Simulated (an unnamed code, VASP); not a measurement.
## Al3Cu2 in VASP and in the unnamed code

```
Cu Al
1.0
     4.14580    0.00000    0.00000
    -2.07290    3.59037    0.00000
     0.00000    0.00000    5.05848
Cu Al
2 3
Direct
  0.66667 0.33333 0.16049
  0.33333 0.66667 0.83951
  0.66667 0.33333 0.65007
  0.33333 0.66667 0.34993
  0.00000 0.00000 0.00000
```

Change from the starting cell: volume scaled by 1.04.

Alike in both runs: task single point; functional PBE; k mesh 8 × 8 × 6; occupations fermi-dirac, width 0.05 eV; no spin polarisation.

|  | VASP | unnamed code |
| --- | --- | --- |
| version | VASP 6.6.1 | unnamed code |
| potentials or method | VASP PAW PBE potentials, release 64 (Cu, Al) | unnamed-code PAW |
| plane-wave cutoff (eV) | 520 | 420 |
| valence electrons in the cell | 31 | 47 |

```csv
,VASP,unnamed code,unnamed code less VASP
gap on the k mesh at the Fermi level (eV),none,none,-
pressure (GPa),-0.2,-0.5,-0.22
largest component of the traceless stress (GPa),0.31,0.30,-0.016
rms of the force components (eV/Å),0.027,0.025,-0.0019
```

Atom by atom the forces differ by 0.002 eV/Å (rms over components). A gap of «none» marks a metal or a gap that the smearing closes. With one functional, cell and mesh, what is left measures potentials, basis and numerics. The two sets of potentials don't hold the same shells in valence.

Cost of the runs:

|  | VASP | unnamed code |
| --- | --- | --- |
| wall time | not given | 1.8 s |
| run on | 1 core | 2 threads |
| processor | Intel Xeon 6975P-C (Granite Rapids) | Intel Xeon 6975P-C (Granite Rapids) |
| launch command | `mpirun -np 1 vasp_std > vasp.out` | `dft run input.yaml --threads 2 --pin off --max-ram 5120MiB --backend cpu --events-out ev --progress --plain --runs-dir out` |

Each time is that of a single run on a shared host, so it is rough. A run may also have computed things that aren't shown. The unnamed code was a development build. These times show the scale of the cost.
